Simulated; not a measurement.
The system is ScF3.

```
CELL_PARAMETERS angstrom
4.01245 0.00000 0.00000
0.00000 4.01245 0.00000
0.00000 0.00000 4.01245
ATOMIC_POSITIONS crystal
Sc 0.00000 0.00000 0.00000
F 0.00000 0.00000 0.50000
F 0.00000 0.50000 0.00000
F 0.50000 0.00000 0.00000
```

Below is the output of the program for this cell. Logs are shortened: lines on timing, memory, paths and dates and some standing lists are left out, and cuts for length are marked.

```text
Warning: RAYON_NUM_THREADS=2 ignored (pool sized by the plan → 2); use --threads N
Engine: dft, x86_64-unknown-linux-gnu
Pseudopotentials: kind: paw
Pseudopotential: Sc, paw, valence charge 11, recommended cutoff 420 eV (normal), Sc.paw
Pseudopotential: F, paw, valence charge 7, recommended cutoff 420 eV (normal), F.paw
Functional definition: PBE
  parameter kappa = 0.804
  parameter beta = 0.06672455060314922
  exchange = pbe_x(kappa = kappa, mu = beta*pi^2/3)
  correlation = pbe_c(beta = beta)
Crystal: 4 atoms, lattice volume = 64.599 Å³
Basis set: ecut = 420 eV, 1237 PW (Γ), exchange–correlation on 54×54×54 points (8 copies of the dense FFT grid, shifted against one another)
Bands: 20, of which v1, the nominal top of the filled ones, is band 16 counted from 1 (15 counted from 0)
Symmetry: 48 space group operations
Space group: Pm-3m (ITA 221), of the structure as read, at distance tolerance 4.0e-5 Å
k-points: 20 of 343
Non-local potential: Sc, projectors of the file, l = 0: 3, l = 1: 2, l = 2: 3, l = 3: 1
Non-local potential: F, projectors of the file, l = 0: 2, l = 1: 2, l = 2: 1
PAW form: soft (Blöchl's): semilocal exchange-correlation on the pseudo side does not see the compensation charge
PAW one-centre angular grid: Sc, 590 points (default); XC on 64 Gauss nodes
PAW one-centre angular grid: F, 110 points (default); XC on 64 Gauss nodes
Initial density: superposition of atomic densities (neutral atoms: chi_scale 0, normalization atom), corrected by the library's trained network
Initial wavefunctions: pseudopotential atomic-orbital guess
Functional: x = pbe(κ = 0.804, μ = 0.2195149727645171), c = pbe(β = 0.06672455060314922)
SCF iter   1: F=—  HF=-4568.435593 eV  |F-HF|=—  |Δ(HF+E_count)|=         —  Δρ=5.32e-4  dr2=5.33e-5  ethr=1.77e-3  ⟨swp⟩=5.8  Hψ=1795  notcnv=0
preconditioner: auto → Resta (q_TF=auto, 2.427 Å⁻¹)  ε∞=3.2  [insulator: Δε(μ)=6.367 eV  Ē_g=17.257 eV  σ=0.011 eV  W_gap=1.00  n_scr=18 (ndim 8)  ℏωp=25.3 eV  f_vac=0.292  D(μ)=0.00/eV (n_scr^D=0)  ε∞_Penn≈3.2]
SCF iter   2: F=—  HF=-4568.435576 eV  |F-HF|=—  |Δ(HF+E_count)|=   1.70e-5  Δρ=3.21e-4  dr2=3.00e-5  ethr=1.67e-7  ⟨swp⟩=2.4  Hψ=998  notcnv=0
SCF iter   3: F=—  HF=-4568.435689 eV  |F-HF|=—  |Δ(HF+E_count)|=   1.13e-4  Δρ=2.00e-4  dr2=1.77e-5  ethr=9.38e-8  ⟨swp⟩=2.0  Hψ=644  notcnv=0
SCF iter   4: F=—  HF=-4568.435685 eV  |F-HF|=—  |Δ(HF+E_count)|=   3.41e-6  Δρ=4.83e-5  dr2=8.31e-7  ethr=5.52e-8  ⟨swp⟩=2.0  Hψ=592  notcnv=0
SCF iter   5: F=—  HF=-4568.435686 eV  |F-HF|=—  |Δ(HF+E_count)|=   2.38e-7  Δρ=2.48e-5  dr2=2.06e-7  ethr=2.60e-9  ⟨swp⟩=1.9  Hψ=428  notcnv=0
SCF iter   6: F=-4568.435686 eV  HF=-4568.435686 eV  |F-HF|=6.93e-9  |Δ(HF+E_count)|=   1.46e-7  Δρ=2.97e-6  dr2=4.05e-9  ethr=3.13e-10  ⟨swp⟩=4.2  Hψ=1336  notcnv=0
SCF 1 converged in 6 iterations: F = -4568.435686 eV  dr2 = 4.05e-9
  greatest PAW one-centre occupation: 0.998 electrons in one spin orbital (limit 2), on the Sc atom at site 0 (counted from 0), in its partial waves of l = 0
SCF converged after 6 iterations
Free energy (F): -4568.435686 eV
Harris-Foulkes:  -4568.435686 eV  (|F-HF|=6.93e-9)
Internal energy: -4568.435686 eV  (E = F + TS)
E sigma→0 (E₀):  -4568.435686 eV
Fermi energy:    2.936575 eV
--- Per-component energies (eV) ---
  E_band       = -389.220294
  E_kinetic    = 882.965791
  E_local      = -3372.926484  (includes V_loc(G=0)·N_el)
  E_nonlocal   = 297.082085
  E_hartree    = 1276.547404
  E_xc         = -345.370523
  E_vxc        = -438.042887  (∫ρ·V_xc dr)
  E_paw        = -1555.474294  (= ΣΔE_a)
  E_vpaw       = -311.400753  (= ΣTr[D̂ρ^β])
  E_aug_tail   = 0.006272  (compensation charges beyond the density's cutoff)
  E_ewald      = -1751.265938
  E_smearing   = -0.000000  (= −TS)
  E_closure    = 0.000000  (closes the sum)
  Σ components = -4568.435686   (vs F -4568.435686, Δ=0.00e0)
--- Forces (eV/Å), atoms counted from 1 ---
  atom   1  Sc    -0.00000000    -0.00000000    -0.00000000
  atom   2  F      0.00000000    -0.00000000     0.00000000
  atom   3  F      0.00000000     0.00000000     0.00000000
  atom   4  F     -0.00000000    -0.00000000     0.00000000
  max |Σ_I F_I| component: 2.51e-29 eV/Å
--- Stress (GPa, compression-positive) ---
        3.660101      -0.000000       0.000000
        0.000000       3.660101       0.000000
        0.000000       0.000000       3.660101
  P = ⅓ Tr σ = 3.6601 GPa (36.601 kbar)
--- Band table (eV; the first three rows and the last of 20) ---
  k-point 0: bands = ["-46.1428", "-24.8076", "-24.8076", "-24.8076", "-20.2704", "-20.0101", "-20.0101", "-1.9278", "-1.9278", "-1.9278", "-0.7939", "-0.7939", "-0.7939", "-0.7450", "-0.7450", "-0.7450", "6.1239", "6.1239", "6.1239", "7.7026"]
  k-point 1: bands = ["-46.1419", "-24.8981", "-24.8068", "-24.8068", "-20.2237", "-20.0092", "-19.8863", "-2.1339", "-1.9050", "-1.9050", "-0.9621", "-0.8763", "-0.8763", "-0.8171", "-0.7585", "-0.7585", "6.1310", "6.2885", "6.2885", "7.7644"]
  k-point 2: bands = ["-46.1400", "-25.0844", "-24.8050", "-24.8050", "-20.1892", "-20.0070", "-19.5485", "-2.6930", "-1.8356", "-1.8356", "-1.2691", "-1.0988", "-1.0988", "-0.8676", "-0.7578", "-0.7578", "6.1470", "6.6565", "6.6565", "7.7756"]
  k-point 19: bands = ["-46.1298", "-25.2104", "-25.2097", "-25.2097", "-19.2677", "-19.2544", "-19.2544", "-3.1979", "-3.1284", "-3.1284", "-2.3979", "-2.3784", "-2.3784", "-0.2677", "-0.2677", "-0.2507", "7.6131", "7.6224", "7.6224", "10.4116"]
```

Problem. Write the input and the command behind it.

Solution. Single point with PBE, no spin polarisation. The files as run (others can give the same):

input.yaml
```yaml
crystal:
  lattice:
    - [4.01245, 0.0, 0.0]
    - [0.0, 4.01245, 0.0]
    - [0.0, 0.0, 4.01245]
  atoms:
    - { symbol: Sc, position: [0.0, 0.0, 0.0] }
    - { symbol: F, position: [0.0, 0.0, 0.5] }
    - { symbol: F, position: [0.0, 0.5, 0.0] }
    - { symbol: F, position: [0.5, 0.0, 0.0] }
hamiltonian:
  xc: pbe
  pseudopotentials: { kind: paw }
kpoints:
  mp_grid: { grid: [7, 7, 7] }
scf:
  occupations: { method: gaussian, width: 0.011 }
output:
  forces: true
  stress: true
  eigenvalues: true
```

Potentials or basis: built-in PAW.
The run is started by
```console
$ dft run input.yaml --threads 2 --pin off --max-ram 5632MiB --backend cpu --events-out ev --progress --plain --runs-dir out
```

Caveat: odd divisions of the mesh miss points on the zone boundary, where band edges often lie, so the gap on the mesh can be too wide; the pressure holds a Pulay correction of +0.5 GPa for the finite cutoff.

Time and hardware: the PBE single point behind this (4 atoms in its input) needed 1.6 s (wall time) on 2 threads of Intel Xeon at 2.7 GHz, with a peak memory of 0.34 GiB. The host was shared with other jobs. The program was a development build.
